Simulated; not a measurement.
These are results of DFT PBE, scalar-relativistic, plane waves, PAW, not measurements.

Cutoff 420 eV; k points 6×6×4 on the computed 6-atom cell (Γ-centred); Gaussian smearing, width 0.02 eV; no spin polarisation.

```xyz
6
Lattice="4.7062 -0.0090 0.0000 -0.0090 4.7062 0.0000 0.0000 0.0000 7.8987" Properties=species:S:1:pos:R:3 pbc="T T T"
K     2.3531   -0.0045    5.1589
K    -0.0045    2.3531    2.6851
Mg    0.0000    0.0000   -0.0740
Mg    2.3486    2.3486   -0.0740
Sb    2.3531   -0.0045    1.7433
Sb   -0.0045    2.3531    6.3581
```

(1) Is this geometry at equilibrium? Which atom feels the largest force?

(2) Give all forces and the stress.

Answers

(1) It isn't. Atom 6 (Sb) feels (0.00, 0.00, -1.05) eV/Å, 1.046 eV/Å in size.

(2)
| atom | Fx | Fy | Fz |
| --- | --- | --- | --- |
| K1 | 0.000 | 0.000 | -0.197 |
| K2 | 0.000 | 0.000 | 0.216 |
| Mg3 | 0.000 | 0.000 | 0.896 |
| Mg4 | 0.000 | 0.000 | 0.896 |
| Sb5 | 0.000 | 0.000 | -0.764 |
| Sb6 | 0.000 | 0.000 | -1.046 |
Stress (GPa, compression positive):
```
3.75 0.10 0.00
0.10 3.75 0.00
0.00 0.00 3.51
```

Cost: the PBE single point behind this (6 atoms in its input) took 27 s (wall time) on one thread (processor not recorded). The command was `dft run input.yaml --threads 1 --pin off --max-ram 1331MiB --backend cpu --events-out ev --progress --plain --runs-dir out`. The program was a development build.
